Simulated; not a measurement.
La3InN: convergence with n extra bands

Input of the first run (n extra bands 1); the others differ in this setting and in those tied to it:

Contents of input.yaml:

```yaml
crystal:
  lattice:
    - [5.1275, 0.0, 0.0]
    - [0.0, 5.1275, 0.0]
    - [0.0, 0.0, 5.1275]
  atoms:
    - { symbol: La, position: [0.5, 0.0, 0.5] }
    - { symbol: La, position: [0.0, 0.5, 0.5] }
    - { symbol: La, position: [0.5, 0.5, 0.0] }
    - { symbol: In, position: [0.0, 0.0, 0.0] }
    - { symbol: "N", position: [0.5, 0.5, 0.5] }
hamiltonian:
  xc: pbesol
  pseudopotentials: { kind: paw }
kpoints:
  mp_grid: { grid: [5, 5, 5] }
scf:
  occupations: { method: gaussian, width: 0.05 }
  n_extra_bands: 1
output:
  forces: true
  stress: true
  eigenvalues: true
```

Potentials or basis: built-in PAW.

The run is started by

```bash
$ dft run input.yaml --threads 2 --pin off --max-ram 5632MiB --backend cpu --events-out ev --progress --plain --runs-dir out
```

Hardware: 2 threads of Arm Neoverse V2 (shared host).

| n extra bands | energy less the tightest run, at zero smearing (meV/atom) | SCF cycles | CPU time (s) | peak memory (GiB) |
| --- | --- | --- | --- | --- |
| 1 | 0.00 | 7 | 3.2 | 0.41 |
| 2 | 0.00 | 7 | 2.8 | 0.41 |
| 4 | 0.00 | 7 | 2.9 | 0.41 |
| 8 | 0.00 | 7 | 3.3 | 0.41 |
| 16 | 0.00 | 8 | 3.8 | 0.42 |
| 32 | 0.00 | 7 | 3.7 | 0.44 |

Against the tightest run, the energy stays within 1 meV/atom from 1 on. The tightest run that finished is the yardstick and may itself not be fully converged.

 The run has no spin-orbit coupling, so splittings on La are missing.
